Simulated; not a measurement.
**Perturbing Li₃AlH₆**

Base: a COD entry, ions relaxed with PBE at fixed cell.

```yaml
crystal:
  lattice:
    - [4.03559, 2.32995, 3.17100]
    - [-4.03559, 2.32995, 3.17100]
    - [0.00000, -4.65989, 3.17100]
  atoms:
    - { symbol: Li, position: [0.24874, 0.56052, 0.06758] }
    - { symbol: Li, position: [0.06758, 0.24874, 0.56052] }
    - { symbol: Li, position: [0.56052, 0.06758, 0.24874] }
    - { symbol: Li, position: [0.75126, 0.43948, 0.93242] }
    - { symbol: Li, position: [0.93242, 0.75126, 0.43948] }
    - { symbol: Li, position: [0.43948, 0.93242, 0.75126] }
    - { symbol: Al, position: [0.50000, 0.50000, 0.50000] }
    - { symbol: Al, position: [0.00000, 0.00000, 0.00000] }
    - { symbol: H, position: [0.93274, 0.07124, 0.29513] }
    - { symbol: H, position: [0.29513, 0.93274, 0.07124] }
    - { symbol: H, position: [0.07124, 0.29513, 0.93274] }
    - { symbol: H, position: [0.06726, 0.92876, 0.70487] }
    - { symbol: H, position: [0.70487, 0.06726, 0.92876] }
    - { symbol: H, position: [0.92876, 0.70487, 0.06726] }
    - { symbol: H, position: [0.54828, 0.41132, 0.20530] }
    - { symbol: H, position: [0.20530, 0.54828, 0.41132] }
    - { symbol: H, position: [0.41132, 0.20530, 0.54828] }
    - { symbol: H, position: [0.45172, 0.58868, 0.79470] }
    - { symbol: H, position: [0.79470, 0.45172, 0.58868] }
    - { symbol: H, position: [0.58868, 0.79470, 0.45172] }
```

Atoms are numbered from 1 in the order listed; like atoms form one site, named after its first atom.

Level of theory: DFT, PBE, plane waves and PAW, scalar-relativistic, 420 eV cutoff, Γ-centred 5×5×5 k-points, Fermi–Dirac smearing 0.02 eV.

(1) Variant: x and y stretched by 4 %, ions relaxed. What happens to the gradients (10²¹ V/m²)?

Results:

(1) 

```csv
site,atoms,V_zz base,η base,V_zz variant,η variant
Li,"1, 2, 3, 4, 5, …",-0.048,0.57,-0.034,0.49
Al7,7,-0.42,0.00,-0.37,0.00
Al8,8,0.64,0.00,0.56,0.00
H9,"9, 10, 11, 12, 13, …",0.59,0.11,0.58,0.10
H15,"15, 16, 17, 18, 19, …",0.59,0.24,0.54,0.27
```

The largest change of V_zz is on Al8, from 0.64 to 0.56. In per cent, |V_zz| changes by -12 on Al, -8 to -2 on H (all sites that start above 0.5).

Run times: of two timed runs behind this (inputs of 20 atoms), the shorter took 20 s of wall time and the longer 24 s, on one thread of Intel Xeon Platinum 8375C (Ice Lake). Launch command: `dft run input.yaml --threads 1 --pin off --max-ram 3072MiB --backend cpu --events-out ev --progress --plain --runs-dir out`. The hosts were shared, so the times are rough. The program was a development build.
